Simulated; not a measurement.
## SrBi3 under changes of volume

One of the cells (32.239 Å³/atom); the others are scaled copies at fixed shape and fractional positions:

```
CELL_PARAMETERS angstrom
5.05222 0.00000 0.00000
0.00000 5.05222 0.00000
0.00000 0.00000 5.05222
ATOMIC_POSITIONS crystal
Bi 0.00000 0.50000 0.50000
Bi 0.50000 0.00000 0.50000
Bi 0.50000 0.50000 0.00000
Sr 0.00000 0.00000 0.00000
```

The cell is a database's computed one.

```yaml
Program: an electronic-structure code
Functional: PBE
Potentials_or_basis: built-in PAW
Cutoff: "420 eV (not typed: the program's choice for these potentials)"
k_mesh: 5 × 5 × 5
Occupations: fermi-dirac, width 0.05 eV
Spin: no spin polarisation
```

```tsv
volume (Å³/atom)	energy over the lowest point (meV/atom)	pressure (GPa)
30.305	25.69	3.8
30.950	?	?
31.595	4.79	1.6
32.239	0.59	0.6
32.884	0.00	-0.2
33.529	2.62	-1.0
34.174	8.15	-1.7
```

Task: What does the run at 30.950 Å³/atom give?

Result: Energy over the lowest point 13.00 meV/atom; pressure 2.6 GPa.

Worked out: A Birch-Murnaghan fit of order 3 (a polynomial in V^(-2/3)) to the other rows has its minimum at 32.67 Å³/atom with B0 = V·E''(V) = 42 GPa and B' = 4.5. It gives 13.00 meV/atom at 30.950 Å³/atom, against the run's 13.00, and -dE/dV = 2.6 GPa, against 2.6.

Energies are extrapolated to zero smearing.

Cost: 7 timed runs behind this (PBE single point; inputs of 4 atoms) needed 0.67 to 0.94 s of wall time each (median 0.69 s), on 2 threads of Intel Xeon Platinum 8581C (Emerald Rapids). Launch command: `dft run input.yaml --threads 2 --pin off --max-ram 5120MiB --backend cpu --events-out ev --progress --plain --runs-dir out`. The hosts were shared, and the program was a development build.
